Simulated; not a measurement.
## PrTl₃, single run

Run with:

```bash
dft run input.yaml --threads 1 --pin off --max-ram 2560MiB --backend cpu --events-out ev --progress --plain --runs-dir out
```

Input:

```yaml
crystal:
  lattice:
    - [4.69587294, 0.0, 4.69587294]
    - [0.0, 4.69587294, 0.0]
    - [4.69587294, 0.0, -4.69587294]
  atoms:
    - { symbol: Tl, position: [0.25, 0.5, 0.75] }
    - { symbol: Tl, position: [0.75, 0.5, 0.25] }
    - { symbol: Tl, position: [0.0, 0.0, 0.5] }
    - { symbol: Tl, position: [0.5, 0.0, 0.0] }
    - { symbol: Tl, position: [0.25, 0.5, 0.25] }
    - { symbol: Tl, position: [0.75, 0.5, 0.75] }
    - { symbol: Pr, position: [0.0, 0.0, 0.0], spin: 2.2 }
    - { symbol: Pr, position: [0.5, 0.0, 0.5], spin: 2.2 }
kpoints:
  mp_grid: { grid: [3, 4, 3], shift: [0, 0, 0] }
magnetization:
  spin_polarized: true
scf:
  occupations: { method: fermi_dirac }
  NELM: 400
  max_iter: 75
hamiltonian:
  pseudopotentials: { kind: paw }
  xc: pbe
basis:
  ecutwfc: 420
output:
  forces: true
  stress: true
  eigenvalues: true
```

Origin of the cell: a database entry, scaled a little.

Output:

```
Error: YAML parse error: error: line 21 column 3: unknown field `NELM`, expected one of max_iter, algorithm, n_extra_bands, self_checks, convergence, lower_state_search, omitted_lower_state_checks, lower_solution_reach, mixing, occupations, eigensolver, initial_density, exx
  --> <input>:21:3
   |
19 | scf:
20 |   occupations: { method: fermi_dirac }
21 |   NELM: 400
   |   ^ unknown field `NELM`, expected one of max_iter, algorithm, n_extra_bands, self_checks, convergence, lower_state_search, omitted_lower_state_checks, lower_solution_reach, mixing, occupations, eigensolver, initial_density, exx
22 |   max_iter: 75
23 | hamiltonian:
   |
```

Question: What went wrong?

Answer: It holds a keyword of another program: `scf.NELM` typed as 400. The input was rejected before any iteration.

Time and hardware: the run behind this (8 atoms in its input) lasted 0.02 s of wall time on one thread (processor not recorded). The program was a development build.
